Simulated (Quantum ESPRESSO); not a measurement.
# W3N4 in Quantum ESPRESSO: notebook

Runs on W3N4. Level: PBE. Tasks: work function.

All numbers are computed with Quantum ESPRESSO 7.5; they aren't measurements. Logs are shortened: lines on timing, memory, paths and dates and some standing lists are left out, and cuts for length are marked.

## Step 1: The structure

The cell holds a slab with vacuum, 7 atoms: a = 2.890 Å, b = 2.890 Å, c = 23.490 Å, α = 90.00°, β = 90.00°, γ = 120.00°.

## Step 2: Work function, PBE

pw.in reads:

```
&CONTROL
  calculation = 'scf'
  prefix = 'pwscf'
  outdir = './tmp'
  pseudo_dir = './pseudo'
  tprnfor = .true.
  disk_io = 'low'
/
&SYSTEM
  ibrav = 0
  celldm(1) = 8
  nat = 7
  ntyp = 2
  ecutwfc = 84
  nbnd = 42
  occupations = 'smearing'
  smearing = 'mp'
  degauss = 0.00073499
/
&ELECTRONS
  conv_thr = 7d-09
  electron_maxstep = 150
  mixing_beta = 0.3
  mixing_mode = 'local-TF'
/
ATOMIC_SPECIES
N     14.0070 N.upf
W    183.8400 W.upf
CELL_PARAMETERS alat
  0.6826632130232  -0.0000000000000   0.0000000000000
 -0.3413316065046   0.5912036847032   0.0000000000000
  0.0000000000000   0.0000000000000   5.5487083334324
ATOMIC_POSITIONS crystal
N      0.0000000000    0.0000000000    0.3192848020
W      0.3333333333    0.6666666666    0.3795232014
N      0.0000000000    0.0000000000    0.4397616007
W      0.3333333333    0.6666666666    0.5000000000
N      0.0000000000    0.0000000000    0.5602383993
W      0.3333333333    0.6666666666    0.6204767986
N      0.0000000000    0.0000000000    0.6807151980
K_POINTS automatic
11 11 1 0 0 0
```

pp_density.in reads:

```
&INPUTPP
  prefix = 'pwscf'
  outdir = './tmp'
  filplot = 'density.dat'
  plot_num = 0
/
&PLOT
  nfile = 1
  filepp(1) = 'density.dat'
  iflag = 3
  output_format = 6
  fileout = 'density.cube'
/
```

pp_potential.in reads:

```
&INPUTPP
  prefix = 'pwscf'
  outdir = './tmp'
  filplot = 'potential.dat'
  plot_num = 11
/
&PLOT
  nfile = 1
  filepp(1) = 'potential.dat'
  iflag = 3
  output_format = 6
  fileout = 'potential.cube'
/
```

pp_elf.in reads:

```
&INPUTPP
  prefix = 'pwscf'
  outdir = './tmp'
  filplot = 'elf.dat'
  plot_num = 8
/
&PLOT
  nfile = 1
  filepp(1) = 'elf.dat'
  iflag = 3
  output_format = 6
  fileout = 'elf.cube'
/
```

Potentials or basis: PseudoDojo 0.4.1 SR PBE standard.

Launch:

```bash
$ OMP_NUM_THREADS=1 mpirun -n 2 pw.x -nk 2 -in pw.in > pw.out
$ OMP_NUM_THREADS=1 mpirun -n 1 pp.x -in pp_density.in > pp_density.out
$ OMP_NUM_THREADS=1 mpirun -n 1 pp.x -in pp_potential.in > pp_potential.out
$ OMP_NUM_THREADS=1 mpirun -n 1 pp.x -in pp_elf.in > pp_elf.out
```

pw.out:

```text
This program is part of the open-source Quantum ESPRESSO suite
     for quantum simulation of materials; please cite
[... 6 lines left out ...]
     using ibrav=0 with symmetry is DISCOURAGED, use correct ibrav instead

     K-points division:     npool     =       2
     Subspace diagonalization in iterative solution of the eigenvalue problem:
     a serial algorithm will be used

     G-vector sticks info
     --------------------
     sticks:   dense  smooth     PW     G-vecs:    dense   smooth      PW
     Sum         685     685    199               119143   119143   18865

     Using Slab Decomposition

     bravais-lattice index     =            0
     lattice parameter (alat)  =       8.0000  a.u.
     unit-cell volume          =    1146.5830 (a.u.)^3
     number of atoms/cell      =            7
     number of atomic types    =            2
     number of electrons       =        62.00
     number of Kohn-Sham states=           42
     kinetic-energy cutoff     =      84.0000  Ry
     charge density cutoff     =     336.0000  Ry
     scf convergence threshold =      7.0E-09
     mixing beta               =       0.3000
     number of iterations used =            8  local-TF  mixing
     Exchange-correlation= PBE
                           (   1   4   3   4   0   0   0)

     celldm(1)=   8.000000  celldm(2)=   0.000000  celldm(3)=   0.000000
     celldm(4)=   0.000000  celldm(5)=   0.000000  celldm(6)=   0.000000

     crystal axes: (cart. coord. in units of alat)
               a(1) = (   0.682663  -0.000000   0.000000 )
               a(2) = (  -0.341332   0.591204   0.000000 )
               a(3) = (   0.000000   0.000000   5.548708 )

     reciprocal axes: (cart. coord. in units 2 pi/alat)
               b(1) = (  1.464851  0.845732 -0.000000 )
               b(2) = (  0.000000  1.691464 -0.000000 )
               b(3) = ( -0.000000 -0.000000  0.180222 )

     PseudoPot. # 1 for N  read from file:
     N.upf
     Pseudo is Norm-conserving + core correction, Zval =  5.0
     Generated using ONCVPSP code by D. R. Hamann
     Using radial grid of 1058 points,  4 beta functions with:
                l(1) =   0
                l(2) =   0
                l(3) =   1
                l(4) =   1

     PseudoPot. # 2 for W  read from file:
     W.upf
     Pseudo is Norm-conserving + core correction, Zval = 14.0
     Generated using ONCVPSP code by D. R. Hamann
     Using radial grid of 1396 points,  8 beta functions with:
                l(1) =   0
                l(2) =   0
                l(3) =   1
                l(4) =   1
                l(5) =   2
                l(6) =   2
                l(7) =   3
                l(8) =   3

     atomic species   valence    mass     pseudopotential
     N                 5.00    14.00700     N ( 1.00)
     W                14.00   183.84000     W ( 1.00)

     12 Sym. Ops. (no inversion) found

   Cartesian axes

     site n.     atom                  positions (alat units)
         1        N      tau(   1) = (   0.0000000   0.0000000   1.7716182  )
         2        W      tau(   2) = (   0.0000000   0.3941358   2.1058636  )
         3        N      tau(   3) = (   0.0000000   0.0000000   2.4401089  )
         4        W      tau(   4) = (   0.0000000   0.3941358   2.7743542  )
         5        N      tau(   5) = (   0.0000000   0.0000000   3.1085995  )
         6        W      tau(   6) = (   0.0000000   0.3941358   3.4428448  )
         7        N      tau(   7) = (   0.0000000   0.0000000   3.7770901  )

     number of k points=    16  Methfessel-Paxton smearing, width (Ry)=  0.0007
                       cart. coord. in units 2pi/alat
        k(    1) = (   0.0000000   0.0000000   0.0000000), wk =   0.0165289
        k(    2) = (   0.0000000   0.1537695   0.0000000), wk =   0.0991736
        k(    3) = (   0.0000000   0.3075390   0.0000000), wk =   0.0991736
        k(    4) = (   0.0000000   0.4613085   0.0000000), wk =   0.0991736
        k(    5) = (   0.0000000   0.6150780   0.0000000), wk =   0.0991736
        k(    6) = (   0.0000000   0.7688475   0.0000000), wk =   0.0991736
[... 8 lines left out ...]
        k(   15) = (   0.3995049   0.6919627   0.0000000), wk =   0.0991736
        k(   16) = (   0.3995049   0.8457322   0.0000000), wk =   0.0991736

     Dense  grid:   119143 G-vectors     FFT dimensions: (  32,  32, 270)

     Initial potential from superposition of free atoms

     starting charge      61.9984, renormalised to      62.0000

     negative rho (up, down):  2.779E-05 0.000E+00
     Starting wfcs are   46 randomized atomic wfcs

     Self-consistent Calculation

     iteration #  1     ecut=    84.00 Ry     beta= 0.30
     Davidson diagonalization with overlap
     ethr =  1.00E-02,  avg # of iterations =  2.1

     negative rho (up, down):  1.322E-03 0.000E+00

     total energy              =    -538.05582901 Ry
     estimated scf accuracy    <       4.33788373 Ry

     iteration #  2     ecut=    84.00 Ry     beta= 0.30
     Davidson diagonalization with overlap
     ethr =  7.00E-03,  avg # of iterations =  1.0

     negative rho (up, down):  5.159E-03 0.000E+00

     total energy              =    -537.90380885 Ry
     estimated scf accuracy    <       1.47529604 Ry

     iteration #  3     ecut=    84.00 Ry     beta= 0.30
     Davidson diagonalization with overlap
     ethr =  2.38E-03,  avg # of iterations =  2.0

     negative rho (up, down):  4.488E-03 0.000E+00

     total energy              =    -538.04528031 Ry
     estimated scf accuracy    <       0.09226406 Ry

     iteration #  4     ecut=    84.00 Ry     beta= 0.30
     Davidson diagonalization with overlap
     ethr =  1.49E-04,  avg # of iterations =  4.5

     negative rho (up, down):  5.189E-03 0.000E+00

     total energy              =    -538.07317800 Ry
     estimated scf accuracy    <       0.09380270 Ry

     iteration #  5     ecut=    84.00 Ry     beta= 0.30
     Davidson diagonalization with overlap
     ethr =  1.49E-04,  avg # of iterations =  1.1

     negative rho (up, down):  6.613E-03 0.000E+00

     total energy              =    -538.06608084 Ry
     estimated scf accuracy    <       0.08474671 Ry
[... 115 lines left out ...]
     total energy              =    -538.06985016 Ry
     estimated scf accuracy    <       0.00000011 Ry

     iteration # 19     ecut=    84.00 Ry     beta= 0.30
     Davidson diagonalization with overlap
     ethr =  1.79E-10,  avg # of iterations =  4.7

     negative rho (up, down):  8.609E-06 0.000E+00

     total energy              =    -538.06985023 Ry
     estimated scf accuracy    <       0.00000024 Ry

     iteration # 20     ecut=    84.00 Ry     beta= 0.30
     Davidson diagonalization with overlap
     ethr =  1.79E-10,  avg # of iterations =  2.1

     negative rho (up, down):  2.590E-06 0.000E+00

     total energy              =    -538.06985024 Ry
     estimated scf accuracy    <       0.00000001 Ry

     iteration # 21     ecut=    84.00 Ry     beta= 0.30
     Davidson diagonalization with overlap
     ethr =  2.21E-11,  avg # of iterations =  4.9

     total energy              =    -538.06985023 Ry
     estimated scf accuracy    <       0.00000002 Ry

     iteration # 22     ecut=    84.00 Ry     beta= 0.30
     Davidson diagonalization with overlap
     ethr =  2.21E-11,  avg # of iterations =  2.0

     End of self-consistent calculation

          k = 0.0000 0.0000 0.0000 ( 14751 PWs)   bands (ev):

   -72.5385 -71.2394 -71.2392 -37.1015 -36.3052 -36.3052 -35.5800 -35.5199
   -35.0391 -35.0391 -35.0386 -35.0386 -15.2261 -13.9022 -10.4800 -10.2564
    -6.1369  -3.6794  -2.3472  -2.3472  -2.1960  -1.7574  -1.7574   0.9059
     1.1381   1.1381   1.1954   1.1954   2.0097   2.5249   2.5249   3.7850
     4.2610   4.2610   4.5463   5.6310   5.9654   5.9654   6.3249   6.3249
     7.2046   7.2047

          k = 0.0000 0.1538 0.0000 ( 14771 PWs)   bands (ev):

   -72.5336 -71.2346 -71.2344 -37.0883 -36.3752 -36.3208 -35.5674 -35.5085
   -35.1085 -35.1078 -35.0546 -35.0540 -15.0790 -13.8432 -10.3833 -10.2098
    -5.9750  -3.5947  -2.7866  -2.2470  -2.0408  -1.9703  -1.8752   0.6892
     0.7773   0.8843   1.2786   1.3112   1.3494   2.5058   3.0366   3.7837
     4.2034   4.5059   4.7083   5.8768   5.9841   6.2305   6.2838   6.3030
     7.2086   7.2293

          k = 0.0000 0.3075 0.0000 ( 14848 PWs)   bands (ev):

   -72.5206 -71.2216 -71.2214 -37.0526 -36.5596 -36.3623 -35.5339 -35.4777
   -35.2911 -35.2902 -35.0959 -35.0953 -14.6829 -13.7053 -10.1410 -10.0676
    -5.5747  -3.6971  -3.5554  -2.6235  -2.2067  -2.0230  -1.4590   0.1323
     0.2141   0.4594   0.6349   1.5543   1.6084   2.7888   3.2616   3.5156
     4.1254   4.6976   4.9193   5.9308   5.9969   6.2935   6.8461   6.8627
     7.2638   7.6591

          k = 0.0000 0.4613 0.0000 ( 14896 PWs)   bands (ev):

   -72.5035 -71.2045 -71.2043 -37.0055 -36.7940 -36.4162 -35.5245 -35.5241
   -35.4876 -35.4366 -35.1495 -35.1488 -14.1578 -13.5669  -9.8526  -9.8457
    -5.3197  -4.4834  -4.0652  -2.9205  -2.6314  -1.8465  -1.0965  -0.3266
    -0.2606   0.4624   0.5170   1.7857   1.8348   2.9075   2.9838   3.7341
     4.3510   4.6331   5.1683   6.3292   6.3787   6.4425   7.3066   7.3444
     7.5812   8.1833

          k = 0.0000 0.6151 0.0000 ( 14914 PWs)   bands (ev):

   -72.4877 -71.1887 -71.1885 -37.0028 -36.9619 -36.4653 -35.7313 -35.7297
   -35.4485 -35.3990 -35.1982 -35.1974 -13.6646 -13.4767  -9.6109  -9.6059
    -5.6977  -4.7133  -4.6838  -3.1157  -2.9946  -1.8041  -1.1604  -0.6011
    -0.2827   0.5351   0.6507   1.8897   1.9751   2.8332   2.8558   4.9555
     4.9681   4.9861   5.3753   6.7466   6.8578   6.9683   7.5485   7.7324
     7.9041   8.6536
[... 66 lines left out ...]
   -72.4819 -71.1829 -71.1827 -36.9784 -36.9459 -36.5907 -35.7072 -35.7055
   -35.4335 -35.3851 -35.3227 -35.3217 -13.4684 -13.4182  -9.4683  -9.4677
    -5.3331  -4.9482  -4.6158  -3.6389  -2.8409  -2.7657  -0.6296  -0.3999
    -0.1378   0.8547   0.9684   1.6193   1.6207   2.3016   2.3970   4.2330
     4.7066   5.8877   5.9454   6.5032   6.5440   7.5823   7.8720   7.8799
     8.5619   8.6667

          k = 0.2663 0.7688 0.0000 ( 14957 PWs)   bands (ev):

   -72.4740 -71.1750 -71.1749 -37.0502 -36.9238 -36.6478 -35.7785 -35.7766
   -35.4131 -35.3794 -35.3782 -35.3660 -13.3721 -13.2106  -9.3242  -9.3211
    -5.5675  -5.3699  -4.5052  -3.7070  -3.2203  -2.8534  -0.7093  -0.4011
     0.2533   0.6769   0.9825   1.4241   1.7898   2.6443   2.7112   4.5676
     5.0382   5.7747   6.1260   6.4438   6.8984   7.6950   8.1620   8.3282
     8.5836   8.8395

          k = 0.3995 0.6920 0.0000 ( 14954 PWs)   bands (ev):

   -72.4733 -71.1743 -71.1742 -36.9895 -36.9220 -36.7233 -35.7182 -35.7164
   -35.4544 -35.4531 -35.4112 -35.3645 -13.3517 -13.1836  -9.2874  -9.2857
    -5.4896  -5.2302  -4.4802  -3.6286  -3.5854  -2.9000  -0.5761  -0.4636
     0.3828   0.9611   1.3169   1.6796   1.7725   1.9725   2.2691   4.0486
     4.8952   5.7952   6.0596   6.3621   6.7397   7.7165   8.1876   8.4617
     8.6926   9.1067

          k = 0.3995 0.8457 0.0000 ( 14974 PWs)   bands (ev):

   -72.4701 -71.1711 -71.1710 -36.9701 -36.9130 -36.7964 -35.6990 -35.6971
   -35.5269 -35.5255 -35.4029 -35.3567 -13.3247 -13.0764  -9.2158  -9.2147
    -5.7026  -5.1029  -4.3633  -4.0851  -3.5401  -2.9325  -0.5769  -0.5553
     0.8347   1.1357   1.1951   1.4526   1.5581   2.2161   2.7464   3.9415
     5.0851   5.3603   5.8568   6.2731   6.5965   7.9193   8.2857   8.5478
     8.8446   9.3450

     the Fermi energy is     3.4330 ev

!    total energy              =    -538.06985023 Ry
     estimated scf accuracy    <          4.7E-10 Ry
     smearing contrib. (-TS)   =       0.00000000 Ry
     internal energy E=F+TS    =    -538.06985023 Ry

     The total energy is F=E-TS. E is the sum of the following terms:
     one-electron contribution =   -5167.55888365 Ry
     hartree contribution      =    2587.28782126 Ry
     xc contribution           =    -123.39332159 Ry
     ewald contribution        =    2165.59453374 Ry

     convergence has been achieved in  22 iterations

     Forces acting on atoms (cartesian axes, Ry/au):

     atom    1 type  1   force =     0.00000000   -0.00000000    0.18082931
     atom    2 type  2   force =     0.00000000    0.00000000   -0.21056192
     atom    3 type  1   force =     0.00000000   -0.00000000    0.02662857
     atom    4 type  2   force =     0.00000000   -0.00000000    0.00000000
     atom    5 type  1   force =     0.00000000   -0.00000000   -0.02662857
     atom    6 type  2   force =     0.00000000   -0.00000000    0.21056192
     atom    7 type  1   force =     0.00000000    0.00000000   -0.18082931

     Total force =     0.394321     Total SCF correction =     0.000031

=------------------------------------------------------------------------------=
   JOB DONE.
=------------------------------------------------------------------------------=
```

Wall time 3.6 min (2 MPI ranks of Arm Neoverse V1, shared host); peak memory 0.58 GiB.

What came out:

| Property | Result |
| --- | --- |
| Free energy | -7320.8133 eV |
| Largest force | 5.414 eV/Å |
| Band gap on the k mesh | 0.13 eV, indirect (least direct gap 0.25 eV) |
| Ionisation potential of the upper face | 8.03 eV |
| Electron affinity of the upper face | 7.90 eV |

Forces in eV/Å, atoms in the order of the input:
```
N    0.000  0.000  4.649
W    0.000  0.000 -5.414
N    0.000  0.000  0.685
W    0.000  0.000  0.000
N    0.000  0.000 -0.685
W    0.000  0.000  5.414
N    0.000  0.000 -4.649
```

Caveat: ionisation potential and electron affinity come from Kohn-Sham levels, which understate the gap; this smearing can shift energies of a crystal with a gap; spin-orbit coupling is left out, which moves the levels of the heavy elements. As with any semilocal functional, this PBE gap is likely too small.

## Step 3: Work function, PBE

pw.in, as its differences from that of step 2:

```diff
@@ -17,3 +17,3 @@
   smearing = 'mp'
-  degauss = 0.00073499
+  degauss = 0.00183747
 /
```

pp_density.in is that of step 2.

pp_potential.in is that of step 2.

pp_elf.in is that of step 2.

Potentials or basis: PseudoDojo 0.4.1 SR PBE standard.

Launch:

```bash
$ OMP_NUM_THREADS=1 mpirun -n 2 pw.x -nk 2 -in pw.in > pw.out
$ OMP_NUM_THREADS=1 mpirun -n 1 pp.x -in pp_density.in > pp_density.out
$ OMP_NUM_THREADS=1 mpirun -n 1 pp.x -in pp_potential.in > pp_potential.out
$ OMP_NUM_THREADS=1 mpirun -n 1 pp.x -in pp_elf.in > pp_elf.out
```

pw.out:

```text
This program is part of the open-source Quantum ESPRESSO suite
     for quantum simulation of materials; please cite
[... 6 lines left out ...]
     using ibrav=0 with symmetry is DISCOURAGED, use correct ibrav instead

     K-points division:     npool     =       2
     Subspace diagonalization in iterative solution of the eigenvalue problem:
     a serial algorithm will be used

     G-vector sticks info
     --------------------
     sticks:   dense  smooth     PW     G-vecs:    dense   smooth      PW
     Sum         685     685    199               119143   119143   18865

     Using Slab Decomposition

     bravais-lattice index     =            0
     lattice parameter (alat)  =       8.0000  a.u.
     unit-cell volume          =    1146.5830 (a.u.)^3
     number of atoms/cell      =            7
     number of atomic types    =            2
     number of electrons       =        62.00
     number of Kohn-Sham states=           42
[... 406 lines left out ...]
   -72.4700 -71.1710 -71.1708 -36.9700 -36.9130 -36.7963 -35.6989 -35.6971
   -35.5268 -35.5255 -35.4028 -35.3566 -13.3248 -13.0764  -9.2158  -9.2147
    -5.7026  -5.1029  -4.3633  -4.0851  -3.5402  -2.9325  -0.5768  -0.5552
     0.8347   1.1357   1.1952   1.4526   1.5581   2.2161   2.7464   3.9415
     5.0851   5.3603   5.8568   6.2731   6.5965   7.9193   8.2858   8.5478
     8.8447   9.3450

     the Fermi energy is     3.4513 ev

!    total energy              =    -538.06985017 Ry
     estimated scf accuracy    <          1.7E-09 Ry
     smearing contrib. (-TS)   =       0.00000086 Ry
     internal energy E=F+TS    =    -538.06985103 Ry

     The total energy is F=E-TS. E is the sum of the following terms:
     one-electron contribution =   -5167.55806683 Ry
     hartree contribution      =    2587.28700551 Ry
     xc contribution           =    -123.39332345 Ry
     ewald contribution        =    2165.59453374 Ry

     convergence has been achieved in  20 iterations

     Forces acting on atoms (cartesian axes, Ry/au):

     atom    1 type  1   force =     0.00000000   -0.00000000    0.18083604
     atom    2 type  2   force =     0.00000000    0.00000000   -0.21056946
     atom    3 type  1   force =     0.00000000    0.00000000    0.02662674
     atom    4 type  2   force =     0.00000000    0.00000000    0.00000000
     atom    5 type  1   force =    -0.00000000    0.00000000   -0.02662674
     atom    6 type  2   force =    -0.00000000   -0.00000000    0.21056946
     atom    7 type  1   force =    -0.00000000    0.00000000   -0.18083604

     Total force =     0.394335     Total SCF correction =     0.000074

=------------------------------------------------------------------------------=
   JOB DONE.
=------------------------------------------------------------------------------=
```

pp_potential.out:

```text
This program is part of the open-source Quantum ESPRESSO suite
     for quantum simulation of materials; please cite
         "P. Giannozzi et al., J. Phys.:Condens. Matter 21 395502 (2009);
         "P. Giannozzi et al., J. Phys.:Condens. Matter 29 465901 (2017);
         "P. Giannozzi et al., J. Chem. Phys. 152 154105 (2020);
     in publications or presentations arising from this work. More details at

     IMPORTANT: XC functional enforced from input :
     Exchange-correlation= PBE
                           (   1   4   3   4   0   0   0)
     Any further DFT definition will be discarded
     Please, verify this is what you really want

     G-vector sticks info
     --------------------
     sticks:   dense  smooth     PW     G-vecs:    dense   smooth      PW
     Sum         685     685    199               119143   119143   18865

     Using Slab Decomposition

     Calling punch_plot, plot_num =  11
     Writing data to file  potential.dat
     Reading data from file  potential.dat

     Writing data to be plotted to file potential.cube
     Plot Type: 3D                     Output format: Gaussian cube

=------------------------------------------------------------------------------=
   JOB DONE.
=------------------------------------------------------------------------------=
```

Run time: 3.2 min. Hardware: 2 MPI ranks of Arm Neoverse V1, shared host; peak memory 0.58 GiB.

What came out:

```yaml
Free_energy: -7320.8133 eV
Largest_force: 5.414 eV/Å
Band_gap_on_the_k_mesh: 0.13 eV, indirect (least direct gap 0.25 eV)
Ionisation_potential_of_the_upper_face: 8.03 eV
Electron_affinity_of_the_upper_face: 7.90 eV
```

Forces in eV/Å, atoms in the order of the input:
```
N    0.000  0.000  4.649
W    0.000  0.000 -5.414
N    0.000  0.000  0.685
W    0.000  0.000  0.000
N    0.000  0.000 -0.685
W    0.000  0.000  5.414
N    0.000  0.000 -4.649
```

Caveat: ionisation potential and electron affinity come from Kohn-Sham levels, which understate the gap; this smearing can shift energies of a crystal with a gap; spin-orbit coupling is left out, which moves the levels of the heavy elements.

(Continued in part 2 of 2.)
